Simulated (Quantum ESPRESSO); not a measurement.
Crystal: CdO (Monteponite).

```xyz
2
Lattice="0.0000 2.3495 2.3495 2.3495 0.0000 2.3495 2.3495 2.3495 0.0000" Properties=species:S:1:pos:R:3 pbc="T T T"
Cd    0.0000    0.0000    0.0000
O     2.3495    2.3495    2.3495
```

Base run:

```yaml
Program: Quantum ESPRESSO 7.5
Functional: RPBE
Potentials_or_basis: SG15 PBE 1.2
Cutoff: 1197 eV
Density_cutoff: 4789 eV
k_mesh: 10 × 10 × 10
Occupations: fermi-dirac, width 0.05 eV
Spin: no spin polarisation
```

Its results: band gap on the k mesh none (metal or under the smearing width); pressure 11.3 GPa.

Question: After a change of settings the same cell gave: band gap on the k mesh 0.22 eV, indirect (least direct gap 1.37 eV); pressure 28.9 GPa. Which change was it?
A. functional from RPBE to SCAN; k mesh from 10 × 10 × 10 to 8 × 8 × 8
B. functional from RPBE to EV93PW91
C. functional from RPBE to r2SCAN; k mesh from 10 × 10 × 10 to 8 × 8 × 8
D. functional from RPBE to PBE

Answer: B.

Caveats: the potentials were made for another functional, which shifts forces and pressure; the potentials were made for a functional far from this one (some runs); the pressure on the cell as given is tens of GPa (some runs).

Timing: 9 timed runs behind this (inputs of 2 atoms) needed 4.5 s to 6.9 min of wall time each (median 76 s), on 1 to 2 threads or MPI ranks of Arm Neoverse V1 or Arm Neoverse V2. Of these: PBE single point, 4.5 s on 2 MPI ranks; SCAN band structure, 6.9 min on 2 MPI ranks. This isn't a like-for-like benchmark. The hosts were shared, so the times are rough.
